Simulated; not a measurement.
The system is GdSi2Ru2.

```
Gd Ru Si
1.0
    -2.08809    2.08809    4.80359
     2.08809   -2.08809    4.80359
     2.08809    2.08809   -4.80359
Gd Ru Si
1 2 2
Direct
  0.00000 0.00000 0.00000
  0.75000 0.25000 0.50000
  0.25000 0.75000 0.50000
  0.63350 0.63350 0.00000
  0.36650 0.36650 0.00000
```

The cell is a database's computed one.

| Item | Value |
| --- | --- |
| Program | unnamed code |
| Task | single point |
| Functional | PBE |
| Potentials or basis | built-in PAW |
| Cutoff | 420 eV (not typed: the program's choice for these potentials) |
| k mesh | 9 × 9 × 9 |
| Occupations | fermi-dirac, width 0.05 eV |
| Spin | collinear spin, ferromagnetic start |
| Starting moments | [7.0, 1.0, 1.0, 0.0, 0.0] μB |

On this cell: pressure 2.2 GPa; largest force 0.225 eV/Å; net moment 7.09 μB per cell; site moments Gd +6.99; Ru -0.01; Si -0.00 μB; band gap on the k mesh none (metal or under the smearing width).

The same run follows on a disturbed copy (atoms moved at random, drawn with an rms of 0.05 Å):

```
CELL_PARAMETERS angstrom
-2.08809 2.08809 4.80359
2.08809 -2.08809 4.80359
2.08809 2.08809 -4.80359
ATOMIC_POSITIONS crystal
Gd 0.99292 0.99998 0.99578
Ru 0.74381 0.24482 0.48575
Ru 0.24404 0.74871 0.47973
Si 0.63198 0.63580 0.99862
Si 0.36393 0.37002 0.99649
```

**Question.** What changes?

**Answer.** The energy (extrapolated to zero smearing) moves by +8.0 meV/atom; pressure 2.2 GPa; largest force 0.923 eV/Å; net moment 7.09 μB per cell; site moments Gd +6.98; Ru -0.00; Si -0.00 μB; band gap on the k mesh none (metal or under the smearing width).

Forces on the atoms (eV/Å):
```
Gd  -0.055 -0.003  0.230
Ru   0.345  0.008  0.020
Ru   0.505  0.525 -0.567
Si  -0.352 -0.399 -0.017
Si  -0.444 -0.133  0.334
```

Stress tensor (GPa, compression positive):
```
 3.23 -0.05 -0.17
-0.05  1.28  0.47
-0.17  0.47  2.20
```

Caveats: spin-orbit coupling is left out, which moves the levels of the heavy elements; without U or exact exchange the f levels are misplaced, which can close gaps and shift moments and volumes.

Of two timed runs behind this (PBE single point; inputs of 5 atoms), the shorter took 32 s of wall time and the longer 3.8 min, on 2 threads of Arm Neoverse V1. Launch command: `dft run input.yaml --threads 2 --pin off --max-ram 5120MiB --backend cpu --events-out ev --progress --plain --runs-dir out`. The hosts were shared with other jobs. The program was a development build.
